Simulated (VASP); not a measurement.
# TePt (R-3m) in VASP: a series of runs

Aim: see how the results for TePt move with the level of theory and the settings. Levels: PBEsol, PBE. Tasks: single point.

Program: VASP 6.6.1. These are calculated values, not measurements. Logs are shortened: lines on timing, memory, paths and dates and some standing lists are left out, and cuts for length are marked.

## 1. The structure

It takes space group R-3m (No. 166, trigonal). The conventional cell has a = 3.963 Å, b = 3.963 Å, c = 19.983 Å, α = 90.00°, β = 90.00°, γ = 120.00°. Pt (site symmetry 3m) has 3 Te at 2.59 Å and 3 Pt at 2.72 Å as nearest neighbours. Te (site symmetry 3m) is surrounded by 3 Pt at 2.59 Å.

## 2. Single point, PBEsol

INCAR reads:

```
PREC     = Accurate       # precision mode
ENCUT    = 500            # plane-wave cutoff, eV
EDIFF    = 1E-6           # SCF threshold, eV
ISMEAR   = 0              # smearing method
SIGMA    = 0.05           # smearing width, eV
LREAL    = F              # projectors in reciprocal space
LASPH    = T              # aspherical terms in the spheres
NELM     = 80             # most SCF steps
ALGO     = Normal         # electronic algorithm
ISIF     = 2              # what is computed and relaxed
LWAVE    = F              # write WAVECAR
LCHARG   = F              # write CHGCAR
GGA      = PS             # functional
```

KPOINTS reads:

```
Automatic mesh
0
Gamma
  8 8 8
```

POSCAR reads:

```
TePt
1.0
    1.9815661262      1.1440577364      6.6610334788
   -1.9815661262      1.1440577364      6.6610334788
    0.0000000000     -2.2881154728      6.6610334788
Pt Te
2 2
Direct
    0.1296666667      0.1296666667      0.1296666667
    0.8703333333      0.8703333333      0.8703333333
    0.4020000000      0.4020000000      0.4020000000
    0.5980000000      0.5980000000      0.5980000000
```

Potentials or basis: VASP PAW PBE potentials, release 64 (Pt, Te).

On the command line:

```bash
> cat potpaw_PBE.64/Pt/POTCAR potpaw_PBE.64/Te/POTCAR > POTCAR
> mpirun -np 1 vasp_std > vasp.out
```

OUTCAR:

```text
PREC = Accurate
   ENCUT = 500
   EDIFF = 1E-6
   ISMEAR = 0
   LREAL = F
   LASPH = T
   NELM = 80
   ISIF = 2
   GGA = PS

 ion  position               nearest neighbor table
   1  0.130  0.130  0.130-   3 2.59   3 2.59   3 2.59   2 2.72   2 2.72   2 2.72   4 3.54   4 3.54
                             4 3.54
   2  0.870  0.870  0.870-   4 2.59   4 2.59   4 2.59   1 2.72   1 2.72   1 2.72   3 3.54   3 3.54
                             3 3.54
   3  0.402  0.402  0.402-   1 2.59   1 2.59   1 2.59   2 3.54   2 3.54   2 3.54   4 3.57   4 3.57
                             4 3.57
   4  0.598  0.598  0.598-   2 2.59   2 2.59   2 2.59   1 3.54   1 3.54   1 3.54   3 3.57   3 3.57
                             3 3.57

  LATTYP: Found a trigonal (rhomboedric) cell.
 ALAT       =     7.0430703122
 COS(alpha) =     0.8416846276

  Lattice vectors:

 A1 = (   1.9815661262,   1.1440577364,   6.6610334788)
 A2 = (  -1.9815661262,   1.1440577364,   6.6610334788)
 A3 = (   0.0000000000,  -2.2881154728,   6.6610334788)

Analysis of symmetry for initial positions (statically):
=====================================================================
 Subroutine PRICEL returns:
 Original cell was already a primitive cell.

 Routine SETGRP: Setting up the symmetry group for a
 trigonal (rhombohedral) supercell.

 Subroutine GETGRP returns: Found 12 space group operations
 (whereof 12 operations were pure point group operations)
 out of a pool of 12 trial point group operations.

The static configuration has the point symmetry D_3d.

Analysis of symmetry for dynamics (positions and initial velocities):
=====================================================================
 Subroutine PRICEL returns:
 Original cell was already a primitive cell.

 Routine SETGRP: Setting up the symmetry group for a
 trigonal (rhombohedral) supercell.

 Subroutine GETGRP returns: Found 12 space group operations
 (whereof 12 operations were pure point group operations)
 out of a pool of 12 trial point group operations.

The dynamic configuration has the point symmetry D_3d.

 Subroutine INISYM returns: Found 12 space group operations
 (whereof 12 operations are pure point group operations),
 and found     1 'primitive' translations

----------------------------------------------------------------------------------------

                                     Primitive cell

  volume of cell :      90.6044

  direct lattice vectors                    reciprocal lattice vectors
     1.981566126  1.144057736  6.661033479     0.252325670  0.145680293  0.050042285
    -1.981566126  1.144057736  6.661033479    -0.252325670  0.145680293  0.050042285
     0.000000000 -2.288115473  6.661033479     0.000000000 -0.291360587  0.050042285

  length of vectors
     7.043070312  7.043070312  7.043070312     0.295626829  0.295626829  0.295626829

  position of ions in fractional coordinates (direct lattice)
     0.129666667  0.129666667  0.129666667
     0.870333333  0.870333333  0.870333333
     0.402000000  0.402000000  0.402000000
     0.598000000  0.598000000  0.598000000

  ion indices of the primitive-cell ions
   primitive index   ion index
                 1           1
                 2           2
                 3           3
                 4           4

----------------------------------------------------------------------------------------

 KPOINTS: Automatic mesh

Automatic generation of k-mesh.
 Grid dimensions read from file:
 generate k-points for:    8    8    8

 Generating k-lattice:

  Cartesian coordinates                     Fractional coordinates (reciprocal lattice)
     0.031540709  0.018210037  0.006255286     0.125000000 -0.000000000  0.000000000
    -0.031540709  0.018210037  0.006255286    -0.000000000  0.125000000  0.000000000
     0.000000000 -0.036420073  0.006255286     0.000000000  0.000000000  0.125000000

  Length of vectors
     0.036953354  0.036953354  0.036953354

  Shift w.r.t. Gamma in fractional coordinates (k-lattice)
     0.000000000  0.000000000  0.000000000

 Subroutine IBZKPT returns following result:
 ===========================================

 Found     65 irreducible k-points:

 Following reciprocal coordinates:
            Coordinates               Weight
  0.000000  0.000000  0.000000      1.000000
  0.125000 -0.000000  0.000000      6.000000
  0.250000 -0.000000  0.000000      6.000000
  0.375000  0.000000  0.000000      6.000000
  0.500000 -0.000000  0.000000      3.000000
  0.125000  0.125000  0.000000      6.000000
[... 16 lines left out ...]
  0.250000  0.125000  0.125000      6.000000
  0.375000  0.125000  0.125000      6.000000
 [... further k-points ...]
   k-points           NKPTS =     65   k-points in BZ     NKDIM =     65   number of bands    NBANDS=     20
   number of dos      NEDOS =    301   number of ions     NIONS =      4
   total plane-waves  NPLWV = 157464
   dimension x,y,z NGX =    54 NGY =   54 NGZ =   54
   dimension x,y,z NGXF=   108 NGYF=  108 NGZF=  108
   ions per type =               2   2
   NGX,Y,Z   is equivalent  to a cutoff of  12.75, 12.75, 12.75 a.u.
   NGXF,Y,Z  is equivalent  to a cutoff of  25.49, 25.49, 25.49 a.u.
 SYSTEM =  unknown system
   PREC   = accura    normal or accurate (medium, high low for compatibility)
   ISTART =      0    job   : 0-new  1-cont  2-samecut
   ICHARG =      2    charge: 1-file 2-atom 10-const
   ISPIN  =      1    spin polarized calculation?
   LNONCOLLINEAR =      F non collinear calculations
   LSORBIT =      F    spin-orbit coupling
   LASPH  =      T    aspherical Exc in radial PAW
   ENCUT  =  500.0 eV  36.75 Ry    6.06 a.u.  12.84 12.84 12.84*2*pi/ulx,y,z
   NELM   =     80;   NELMIN=  2; NELMDL= -5     # of ELM steps
   EDIFF  = 0.1E-05   stopping-criterion for ELM
   LREAL  =      F    real-space projection
   EDIFFG = 0.1E-04   stopping-criterion for IOM
   NSW    =      0    number of steps for IOM
   IBRION =     -1    ionic relax: 0-MD 1-quasi-New 2-CG
   NFREE  =      0    steps in history (QN), initial steepest desc. (CG)
   ISIF   =      2    stress and relaxation
   ISYM   =      2    0-nonsym 1-usesym 2-fastsym
   POTIM  = 0.5000    time-step for ionic-motion
   TEBEG  =    0.0;   TEEND  =   0.0 temperature during run
   PSTRESS=    0.0 pullay stress
   NELECT =      32.0000    total number of electrons
   NUPDOWN=      -1.0000    fix difference up-down
   EMIN   =  10.00;   EMAX   =-10.00  energy-range for DOS
   EFERMI =   0.00;   METHOD = LEGACY
   ISMEAR =     0;   SIGMA  =   0.05  broadening in eV -4-tet -1-fermi 0-gaus
   EFERMI_NEDOS =   21; number of points for ismear=-14 and -15
   IALGO  =     38    algorithm
   IMIX   =      4    mixing-type and parameters
     AMIX     =   0.40;   BMIX     =  1.00
     AMIX_MAG =   1.60;   BMIX_MAG =  1.00
  volume/ion in A,a.u.               =      22.65       152.86
  Fermi-wavevector in a.u.,A,eV,Ry     =   1.157200  2.186791 18.219718  1.339111
  Thomas-Fermi vector in A             =   2.293813
   LORBIT       =      0    0 simple, 1 ext, 2 COOP (PROOUT), +10 PAW based schemes
   GGA     = PS    functional components
   LHFCALC =     F    Hartree Fock is set to
   AEXX    =    0.0000 exact exchange contribution
   IVDW    =     0    specifies the selected vdW correction
   LEPSILON=     F    determine dielectric tensor
   LRPA    =     F    only Hartree local field effects (RPA)
 non-spin polarized calculation
 Gauss-broadening in eV      SIGMA  =   0.05
  energy-cutoff  :      500.00
  volume of cell :       90.60
 maximum number of plane-waves:      2316
 NGX is ok and might be reduce to    54
   NGX = 25   NGY = 25   NGZ = 25

 number of electron      32.0000000 magnetization

 Free energy of the ion-electron system (eV)
  ---------------------------------------------------
  ext. energy  EPLUGINS =         0.00000000
  ---------------------------------------------------
  free energy    TOTEN  =       -22.35292797 eV

  energy without entropy =      -22.34998943  energy(sigma->0) =      -22.35145870

 E-fermi :   8.2949     XC(G=0): -11.0412

 val. band max:        8.2902246780   @ k =   0.3750   0.1250   0.0000
 cond. band min:       8.3179163320   @ k =   0.3750   0.1250   0.1250
 fundamental gap:      0.0276916540
 Fermi energy:         8.2948887533

 k-point     1 :       0.0000    0.0000    0.0000
  band No.  band energies     occupation
      1      -5.0693      2.00000
      2      -3.5185      2.00000
      3       1.4589      2.00000
      4       2.7718      2.00000
      5       2.7718      2.00000
      6       3.4515      2.00000
[... 12 lines left out ...]
     19      11.1586      0.00000
     20      12.8435      0.00000

 k-point     2 :       0.1250   -0.0000    0.0000
  band No.  band energies     occupation
      1      -4.9087      2.00000
      2      -3.4617      2.00000
      3       1.6219      2.00000
      4       2.8071      2.00000
      5       2.8464      2.00000
      6       3.2343      2.00000
[... 12 lines left out ...]
     19      10.7338      0.00000
     20      13.4843      0.00000

 k-point     3 :       0.2500   -0.0000    0.0000
  band No.  band energies     occupation
      1      -4.4779      2.00000
      2      -3.3038      2.00000
      3       1.9059      2.00000
      4       2.4120      2.00000
      5       2.9446      2.00000
      6       3.4076      2.00000
[... 12 lines left out ...]
     19      11.5350      0.00000
     20      12.6517      0.00000

 k-point     4 :       0.3750    0.0000    0.0000
  band No.  band energies     occupation
      1      -3.9431      2.00000
      2      -3.1418      2.00000
      3       1.7180      2.00000
      4       2.1006      2.00000
      5       3.1728      2.00000
      6       3.9340      2.00000
[... 429 lines left out ...]
 k-point    23 :       0.2500    0.1250    0.1250
  band No.  band energies     occupation
      1      -4.8428      2.00000
      2      -3.5887      2.00000
      3       1.8146      2.00000
      4       2.7916      2.00000
      5       2.8590      2.00000
      6       3.2197      2.00000
[... 12 lines left out ...]
     19      11.1804      0.00000
     20      13.4728      0.00000

 k-point    24 :       0.3750    0.1250    0.1250
  band No.  band energies     occupation
      1      -4.4070      2.00000
      2      -3.4191      2.00000
      3       1.9643      2.00000
      4       2.3896      2.00000
      5       2.9124      2.00000
      6       3.5589      2.00000
[... 12 lines left out ...]
     19      11.4838      0.00000
     20      12.9271      0.00000

 [... further k-points ...]

------------------------ aborting loop because EDIFF is reached ----------------------------------------

  FORCE on cell =-STRESS in cart. coord.  units (eV):
  Direction    XX          YY          ZZ          XY          YZ          ZX
  --------------------------------------------------------------------------------------
  -------------------------------------------------------------------------------------
  Total       -0.1998984     -0.1998984     -0.3970378      0.0000000      0.0000000      0.0000000
  in kB       -3.5348468     -3.5348468     -7.0209044      0.0000000      0.0000000      0.0000000
  external PRESSURE =      -4.6968660 kB  Pullay stress =       0.0000000 kB

 VOLUME and BASIS-vectors are now :
 -----------------------------------------------------------------------------
  energy-cutoff  :      500.00
  volume of cell :       90.60
      direct lattice vectors                 reciprocal lattice vectors
     1.981566126  1.144057736  6.661033479     0.252325670  0.145680293  0.050042285
    -1.981566126  1.144057736  6.661033479    -0.252325670  0.145680293  0.050042285
     0.000000000 -2.288115473  6.661033479     0.000000000 -0.291360587  0.050042285

 POSITION                                       TOTAL-FORCE (eV/Angst)
 -----------------------------------------------------------------------------------
      0.00000      0.00000      2.59114         0.000000     -0.000000      0.190536
      0.00000      0.00000     17.39196         0.000000      0.000000     -0.190536
      0.00000      0.00000      8.03321         0.000000      0.000000     -0.062028
      0.00000      0.00000     11.94989         0.000000      0.000000      0.062028
 -----------------------------------------------------------------------------------
    total drift:                                0.000000     -0.000000      0.000000

  FREE ENERGIE OF THE ION-ELECTRON SYSTEM (eV)
  ---------------------------------------------------
  free  energy   TOTEN  =       -22.3529279733 eV

  energy  without entropy=      -22.3499894322  energy(sigma->0) =      -22.35145870
```

Run time: 4.4 min. Hardware: 1 thread of AMD EPYC 7R13 (Zen 3), shared host; peak memory 0.39 GiB.

What came out:

```yaml
Free_energy: -22.3529 eV
Pressure: -0.5 GPa
Largest_force: 0.191 eV/Å
Band_gap_on_the_k_mesh: none (metal or under the smearing width)
```

Forces in eV/Å, atoms in the order of the input:
```
Pt   0.000  0.000  0.191
Pt   0.000  0.000 -0.191
Te   0.000  0.000 -0.062
Te   0.000  0.000  0.062
```

Levels at points of the mesh, in eV from the Fermi level:
```
           k point  band 14  band 15  band 16  band 17  band 18  band 19
(0.00, 0.00, 0.00)     0.69     0.69     0.87     1.25     2.86     2.86
(0.50, 0.00, 0.00)    -1.98    -1.87    -1.06     0.31     1.35     1.96
(0.50, 0.50, 0.00)    -1.83    -1.75    -1.33    -1.16     2.53     3.80
(0.50, 0.50, 0.50)    -1.62     1.25     1.25     1.96     1.96     3.51
```

Caveat: the PAW data sets were made with another functional, which shifts forces and pressure a little. Spin-orbit coupling is left out, which matters for the levels of Pt, Te.

(Part 1 of 2 ends here.)
